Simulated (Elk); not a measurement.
**Core levels of Hg**

```
Hg
1.0
    -2.06969    2.06969    1.80226
     2.06969   -2.06969    1.80226
     2.06969    2.06969   -1.80226
Hg
1
Direct
  0.00000 0.00000 0.00000
```

The cell is the one relaxed in the Materials Project (mp-569289), not relaxed further here; entries there can be hypothetical.

These are results of Elk 11.2.3 with local patches, DFT, PBE, all-electron APW+lo, Dirac cores, scalar-relativistic bands, not measurements.

Settings: a Γ-centred 12×12×12 k mesh, Fermi–Dirac smearing of 0.0272 eV, R·Kmax = 8 on the mean sphere radius, lmax = 10, no spin polarisation; no run of a second program bears this one out, and levels, gaps and moments can depend on Elk's basis and start.

Levels are Kohn–Sham eigenvalues in eV below the Fermi level. Cores are solved by the Dirac equation on point nuclei, without Breit or QED terms; the bands are scalar-relativistic. These are initial-state values: measured binding energies are usually larger (except deep s levels of the heaviest atoms), while splittings and shifts carry over better.

Hg (sphere radius 2.80 bohr, 78.78 e inside): 1s 83046.1, 2s 14703.5, 2p1/2 14104.5, 2p3/2 12156.3, 3s 3486.3, 3p1/2 3217.1, 3p3/2 2785.5, 3d3/2 2341.0, 3d5/2 2248.5, 4s 763.88, 4p1/2 648.54, 4p3/2 544.34, 4d3/2 356.15, 4d5/2 336.73, 4f5/2 94.57, 4f7/2 90.37, 5s 114.25

Question: What are the spin–orbit splittings of the core shells of Hg?

Answer: 2p 1948.2 eV, 3p 431.6 eV, 3d 92.5 eV, 4p 104.2 eV, 4d 19.4 eV, 4f 4.2 eV.

Shifts from these values (positive: deeper below the Fermi level) under changes of the run:

| change | Hg 1s (eV) | Hg 5s (eV) |
| --- | --- | --- |
| volume scaled by 0.95 | 0.00 | 0.00 |
| volume scaled by 1.05 | +0.01 | +0.01 |
| functional LDA | ? | ? |

Question: Fill in "Hg 5s (eV)" for the row "functional LDA".

Answer: +0.05.

Question: Fill in "Hg 1s (eV)" for the row "functional LDA".

Answer: -66.36.

Run times: 4 timed runs behind this needed 19 to 71 s of wall time each, on one thread of Arm Neoverse N1 (where recorded). Launch command of the longest: `OMP_NUM_THREADS=1 elk`. Some hosts were shared, so the times are rough.
